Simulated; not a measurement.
## InP: the gap under pressure

InP, P6_3mc, a = 4.206 Å, c = 6.905 Å. This isn't the usual stable structure of the compound. The program: PBE, PAW, 420 eV, Γ-centred 12×12×6 mesh on 4 atoms, Gaussian smearing 0.02 eV; no spin polarisation. Cell and atoms are relaxed at each pressure, and no other structure is tried; the real crystal is known to change phase within this range, so the rows at high pressure are metastable. The gap is sought over the whole zone. The pressures are the targets, met within 0.01 GPa.

```tsv
P (GPa)	gap y (eV)
-3.0	?
0.0	0.501
3.0	0.754
8.0	1.084
15.0	1.424
30.0	1.478
60.0	0.300
```

**Question.** Fit y = E0 + αP + βP² to the other rows and predict the missing gap.

**Answer.** Least squares on the rows shown. y = 0.5545 + 0.07138 P − 0.001264 P². So α = 71.4 meV/GPa, but the rows at 0 and 3 GPa alone give 84 meV/GPa, so the parabola doesn't give the slope at zero pressure. With a term in P³ added, the coefficient of P becomes 0.09525, 33 % more, which shows how far this figure hangs on the form. At P = -3.0 the fit asked for gives 0.329 eV. The run gave 0.183 eV, so the fit is 0.146 eV too high, 11 % of the span of the series, against an rms of 0.055 eV on the fitted rows. The row lies outside the fitted range. With a term in P³ added, a fit to the same known rows predicts 0.185 eV, so most of the miss is curvature that the known rows already hold. Also, among the fitted rows a band edge sits at another point of the zone at 30, 60 GPa than at zero pressure, so one curve spans more than one gap, which can bend the series.

Semilocal functionals give gaps under the measured ones; changes of the gap mostly carry over better.

Time and hardware: 13 of the runs behind this (inputs of 4 atoms) needed 36 s to 3 min of wall time each (median 46 s), on one thread of Arm Neoverse N1 or Intel Xeon Platinum 8488C (Sapphire Rapids). Of these: PBE cell relaxation, 41 s. Launch command: `dft run input.yaml --threads 1 --pin off --max-ram 2560MiB --backend cpu --events-out ev --progress --plain --runs-dir out`. The hosts were shared, so the times are rough. The program was a development build.
